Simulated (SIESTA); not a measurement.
Crystal: NbAl3.

```
CELL_PARAMETERS angstrom
-1.91698 1.91698 4.29245
1.91698 -1.91698 4.29245
1.91698 1.91698 -4.29245
ATOMIC_POSITIONS crystal
Nb 0.00000 0.00000 0.00000
Al 0.25000 0.75000 0.50000
Al 0.75000 0.25000 0.50000
Al 0.50000 0.50000 0.00000
```

The cell comes from a database or a generator and needn't be the stable form of this composition.

```yaml
Program: SIESTA 5.4.2
Task: single point
Functional: PBE
Potentials_or_basis: PseudoDojo 0.4 standard (PBE files)
Basis: DZP (energy shift 0.003 Ry; two zetas on semicore shells)
Grid_cutoff: 800 Ry
Energy_shift: 0.003 Ry
k_mesh: 10 × 10 × 10
Occupations: fermi-dirac, width 0.05 eV
Spin: no spin polarisation
```

On this cell: pressure 2.0 GPa; largest force under 0.003 eV/Å; band gap on the k mesh none (metal or under the smearing width).

The same run follows on a disturbed copy (atoms moved at random, drawn with an rms of 0.05 Å):

```xyz
4
Lattice="-1.9170 1.9170 4.2925 1.9170 -1.9170 4.2925 1.9170 1.9170 -4.2925" Properties=species:S:1:pos:R:3 pbc="T T T"
Nb   -0.0334    0.0396    0.0188
Al    2.0173    0.0549    2.1671
Al    0.0240    1.9186    2.1226
Al    0.0046    0.0717    4.3260
```

What does the disturbed cell give?

The energy (extrapolated to zero smearing) moves by +18.4 meV/atom; pressure 2.5 GPa; largest force 0.842 eV/Å; band gap on the k mesh none (metal or under the smearing width).

Forces in eV/Å, atoms in the order of the input:
```
Nb   0.738  0.188 -0.259
Al  -0.790 -0.288  0.037
Al   0.233  0.427  0.340
Al  -0.181 -0.327 -0.118
```

Stress tensor (GPa, compression positive):
```
 2.69  0.37  0.25
 0.37  2.26 -0.19
 0.25 -0.19  2.63
```

Caveats: the basis of atomic orbitals isn't converged, which shifts pressures, moduli and gaps.

Cost: two timed runs behind this (PBE single point; inputs of 4 atoms) took 7.4 min of wall time each, on one thread of AMD EPYC 7R43 (Zen 3). Launch command of the longer: `siesta < NbAl3.fdf > NbAl3.out 2>&1`. The hosts were shared with other jobs.
